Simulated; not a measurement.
The cell is a 16-atom cell of GaHCl2 (C2/c) from a materials database; cell and atoms were relaxed with r2SCAN+rVV10. It is monoclinic, C2/c (No. 15); a = 6.145 Å, b = 11.774 Å, c = 9.645 Å, β = 94.3° in the conventional setting, 21.75 Å³ an atom. Around Ga lie 1 H at 1.52 Å and 3 Cl at 2.17–2.34 Å; around H lie 1 Ga at 1.52 Å; around Cl lie 1 Ga at 2.17 Å; around Cl lie 2 Ga at 2.32–2.34 Å.

```cif
data_structure
_symmetry_space_group_name_H-M 'P 1'
_symmetry_Int_Tables_number 1
_cell_length_a 6.6405
_cell_length_b 6.6405
_cell_length_c 9.6453
_cell_angle_alpha 91.984
_cell_angle_beta 91.984
_cell_angle_gamma 124.881
_cell_volume 347.93
loop_
_atom_site_label
_atom_site_type_symbol
_atom_site_fract_x
_atom_site_fract_y
_atom_site_fract_z
_atom_site_occupancy
Ga1 Ga 0.06979 0.32881 0.57927 1
Ga2 Ga 0.67119 0.93021 0.92073 1
Ga3 Ga 0.93021 0.67119 0.42073 1
Ga4 Ga 0.32881 0.06979 0.07927 1
H1 H 0.32429 0.43361 0.64584 1
H2 H 0.56639 0.67571 0.85416 1
H3 H 0.67571 0.56639 0.35416 1
H4 H 0.43361 0.32429 0.14584 1
Cl1 Cl 0.73883 0.95813 0.57856 1
Cl2 Cl 0.04187 0.26117 0.92144 1
Cl3 Cl 0.26117 0.04187 0.42144 1
Cl4 Cl 0.95813 0.73883 0.07856 1
Cl5 Cl 0.07820 0.43882 0.35274 1
Cl6 Cl 0.56118 0.92180 0.14726 1
Cl7 Cl 0.92180 0.56118 0.64726 1
Cl8 Cl 0.43882 0.07820 0.85274 1
```

The questions ask for values computed with an electronic-structure code on this geometry. Calculated for a static, non-magnetic cell.

Given (6×6×4 mesh): With r2SCAN the valence top lies at k = (0.188, 0.188, 0.438) and the conduction bottom at k = (0.234, 0.240, -0.073), 5.30 eV higher; the smallest vertical gap, at k = (0, -1/2, 1/4), is 5.39 eV.

Q: What does HSE06 give for the gap (4×4×2 mesh)?

A: The HSE06 gap is indirect, 6.20 eV (k = (0.188, 0.188, 0.438) to k = (0.234, 0.240, -0.073)), below the direct gap of 6.27 eV at L₂. The gap differs by +0.90 eV from r2SCAN's.

Q: How does the gap change from r2SCAN to PBE0 (4×4×2)?

A: PBE0 gives an indirect gap of 6.94 eV, from k = (0.188, 0.188, 0.438) to k = (0.234, 0.240, -0.073); the least direct gap is 7.02 eV at L₂. The gap differs by +1.64 eV from r2SCAN's.

Q: What are ε∞ and the Born charges with r2SCAN?

A: The clamped-ion dielectric constant comes out as a tensor with principal values 2.75, 2.92, 2.93. Born charges, averaged over directions: Ga +2.29, H -0.36, Cl -0.98 to -0.95 e. The program notes that the ground state's band table doesn't vouch for all the bands that the response reads.

Where an edge lies off the special points, it is a point of the mesh or the k point where a search put PBE's edge or least direct gap, reused for the other functionals, whose own edges may lie a little apart.

Coordinates of k points refer to the reciprocal vectors of the primitive cell of the runs.

The meshes of the hybrids are coarse, so their gaps aren't converged to the digits shown.

PBE's own run along the path (4.76 eV) came before the search for the edges and missed one, so it isn't listed.

Time and hardware: 7 timed runs behind this (inputs of 16 atoms) needed 8.3 s to 2.2 min of wall time each (median 80 s), on one NVIDIA H100 GPU, with 2 threads of AMD EPYC 7R13 (Zen 3). Of these: PBE band structure, 8.3 s; r2SCAN single point, 8.9 s; r2SCAN+rVV10 relaxation, 30 s; HSE06 single point, 2 min; PBE0 single point, 2.2 min. Each time covers all that its run computed. The hosts were shared, so the times are rough. The program was a development build.
